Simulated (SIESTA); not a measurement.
The system is NiO2.

```
CELL_PARAMETERS angstrom
2.43770 -1.40705 0.00000
2.43770 1.40705 0.00000
-1.60732 0.00000 4.52531
ATOMIC_POSITIONS crystal
Ni 0.00000 0.00000 0.00000
O 0.26200 0.26200 0.76900
O 0.73800 0.73800 0.23100
```

```yaml
Program: SIESTA 5.4.2
Task: single point
Functional: PBEsol
Potentials_or_basis: PseudoDojo 0.4 standard (PBEsol files)
Basis: DZP (energy shift 0.003 Ry; two zetas on semicore shells)
Grid_cutoff: 800 Ry
Energy_shift: 0.003 Ry
k_mesh: 11 × 11 × 6
Occupations: fermi-dirac, width 0.05 eV
Spin: collinear spin, ferromagnetic start
Starting_moments: "[1.0, 0.0, 0.0] μB"
```

On this cell: pressure -16.2 GPa; largest force 1.768 eV/Å; net moment 0.00 μB per cell; band gap on the k mesh 0.60 eV, indirect (least direct gap 0.76 eV).

The same run follows on a disturbed copy (atoms moved at random, drawn with an rms of 0.05 Å):

```
Ni O
1.0
     2.43770   -1.40705    0.00000
     2.43770    1.40705    0.00000
    -1.60732    0.00000    4.52531
Ni O
1 2
Direct
  0.01786 0.99624 0.00669
  0.26107 0.27106 0.77033
  0.74577 0.74526 0.24775
```

Q: What changes?

A: The energy moves by +52.1 meV/atom; pressure -19.4 GPa; largest force 2.379 eV/Å; net moment 0.00 μB per cell; band gap on the k mesh 0.53 eV, indirect (least direct gap 0.66 eV).

Forces on the atoms (eV/Å):
```
Ni  -0.139  0.659  0.239
O   -0.147 -0.395  2.108
O    0.288 -0.264 -2.347
```

Stress tensor (GPa, compression positive):
```
-17.17   0.16   2.40
  0.16 -15.92   0.68
  2.40   0.68 -25.17
```

Caveats: short orbitals over semicore shells can move pressures by several GPa; an odd mesh through Γ misses points on the zone boundary, where band edges often lie; the basis of atomic orbitals isn't converged, which shifts pressures, moduli and gaps; so large a pressure means that the cell lies far from this level's equilibrium, or that cutoff or potentials fall short (some runs); forces of over 1 eV/Å show positions far from the minimum, so gaps and moduli don't describe the material at rest (some runs).

Cost: of two timed runs behind this (PBEsol single point; inputs of 3 atoms), the shorter took 97 s of wall time and the longer 1.7 min, on one thread of Arm Neoverse V1. Launch command: `siesta NiO2.fdf > NiO2.out 2>&1`. The hosts were shared with other jobs.
